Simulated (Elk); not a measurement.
## Turning relativity up and down in LiHg

```
CELL_PARAMETERS angstrom
3.28700 0.00000 0.00000
0.00000 3.28700 0.00000
0.00000 0.00000 3.28700
ATOMIC_POSITIONS crystal
Li 0.00000 0.00000 0.00000
Hg 0.50000 0.50000 0.50000
```

The cell is entry 9008816 of the Crystallography Open Database, unrelaxed.

Computed with Elk 11.2.3 (with local patches); functional PBE, scalar-relativistic. Settings: a Γ-centred 10×10×10 k mesh, Fermi–Dirac smearing of 0.054 eV, R·Kmax = 7.5, lmax = 8, sphere radii Li 1.89, Hg 2.95 bohr, no spin polarisation. Methods: all-electron APW+lo with Dirac cores.

Spin–orbit coupling is left out of the bands (the Dirac cores keep it), which matters for the heavy atoms. Elk's basis wasn't converged run by run.

The speed of light is multiplied by the factor in the first column at a fixed cell: 100 is the non-relativistic limit, and factors under 1 make relativity stronger than in nature. Core levels are depths below the Fermi level (valence top where gapped); d and s states are counted within 12 eV under the Fermi level.

| c/c0 | N(EF), interpolated DOS (states/eV/atom) | Hg 5s (eV) | Hg 4p splitting (eV) | centre of filled d (eV) | filled s in the sphere (e) | sphere electrons − Z, Hg |
| --- | --- | --- | --- | --- | --- | --- |
| 0.9 | 0.32 | 123.8 | 138.65 | -6.69 | 1.26 | -0.604 |
| 1 | 0.31 | 115.4 | 104.21 | -7.18 | 1.14 | -0.664 |
| 1.15 | 0.31 | 107.9 | ? | -7.64 | 1.03 | -0.719 |
| 1.5 | 0.30 | 99.7 | ? | ? | 0.89 | -0.787 |

Problem. Give the missing entry: row "1.5", column "centre of filled d (eV)".

Solution. -8.29.

Problem. Give the missing entry: row "1.15", column "Hg 4p splitting (eV)".

Solution. 73.29.

Problem. What belongs in the row "1.5", column "Hg 4p splitting (eV)"?

Solution. 39.54.

Problem. How does the Hg 4p splitting scale with c?

Solution. From c/c0 = 0.9 to 1.5 it falls from 138.65 to 39.54 eV, a power of c^-2.46. First-order theory gives c^−2; the excess comes from higher orders in (Z/c)², which pull the p1/2 state in.

Timing: 4 timed runs behind this (inputs of 2 atoms) took 20 to 21 s of wall time each, on one thread of Arm Neoverse V2. Launch command: `OMP_NUM_THREADS=1 elk`. The hosts were shared, so the times are rough.
